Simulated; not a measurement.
Set up this calculation, as the native input.

```yaml
Task: band structure
Functional: r2SCAN
Potentials_or_basis: built-in PAW
Cutoff: "500 eV (not typed: the program's choice for these potentials)"
k_mesh: 9 × 9 × 7
Occupations: fermi-dirac, width 0.05 eV
Spin: collinear spin, ferromagnetic start
Starting_moments: "[0.0, 4.0] μB"
Path: "[[\"G\", \"X\", \"M\", \"G\", \"Z\", \"R\", \"A\", \"Z\"], [\"X\", \"R\"], [\"M\", \"A\"]]"
Points_for_each_segment_of_the_path: 14
```

The system is MnPt.

```
CELL_PARAMETERS angstrom
2.83000 0.00000 0.00000
0.00000 2.83000 0.00000
0.00000 0.00000 3.66000
ATOMIC_POSITIONS crystal
Pt 0.50000 0.50000 0.50000
Mn 0.00000 0.00000 0.00000
```

These files were run (other wordings do the same):

input.yaml

```yaml
crystal:
  lattice:
    - [2.83, 0.0, 0.0]
    - [0.0, 2.83, 0.0]
    - [0.0, 0.0, 3.66]
  atoms:
    - { symbol: Pt, position: [0.5, 0.5, 0.5] }
    - { symbol: Mn, position: [0.0, 0.0, 0.0], spin: 4.0 }
hamiltonian:
  xc: r2scan
  pseudopotentials: { kind: paw }
magnetization:
  spin_polarized: true
kpoints:
  mp_grid: { grid: [9, 9, 7] }
  band_path:
    path:
      - [[0.0, 0.0, 0.0], [0.0, 0.5, 0.0], [0.5, 0.5, 0.0], [0.0, 0.0, 0.0], [0.0, 0.0, 0.5], [0.0, 0.5, 0.5], [0.5, 0.5, 0.5], [0.0, 0.0, 0.5]]
      - [[0.0, 0.5, 0.0], [0.0, 0.5, 0.5]]
      - [[0.5, 0.5, 0.0], [0.5, 0.5, 0.5]]
    npoints: 14
scf:
  occupations: { method: fermi_dirac, width: 0.05 }
  n_extra_bands: 6
output:
  forces: true
  stress: true
  eigenvalues: true
  fatbands: false
  write_density: true
  write_potential: true
  elf: true
  volumetric_format: npy
```

Potentials or basis: built-in PAW.

Run with:

```sh
$ dft run input.yaml --threads 2 --pin off --max-ram 5632MiB --backend cpu --events-out ev --progress --plain --runs-dir out
```

Results of the run:

```
Pressure               : 4.4 GPa
Band gap on the k mesh : none (metal or under the smearing width)
Net moment             : 4.41 μB per cell
Absolute moment        : 4.61 μB per cell
Site moments           : Pt +0.35; Mn +4.04 μB
```

Caveat: the magnetic or orbital state may not be the lowest; spin-orbit coupling is left out, which moves the levels of the heavy elements; the PAW data sets come from PBE, with cores solved anew for the run's functional, which leaves a small shift of forces and pressure.

Run time: 11 s on 2 threads of Arm Neoverse V2, on a shared host, peak memory 0.45 GiB.
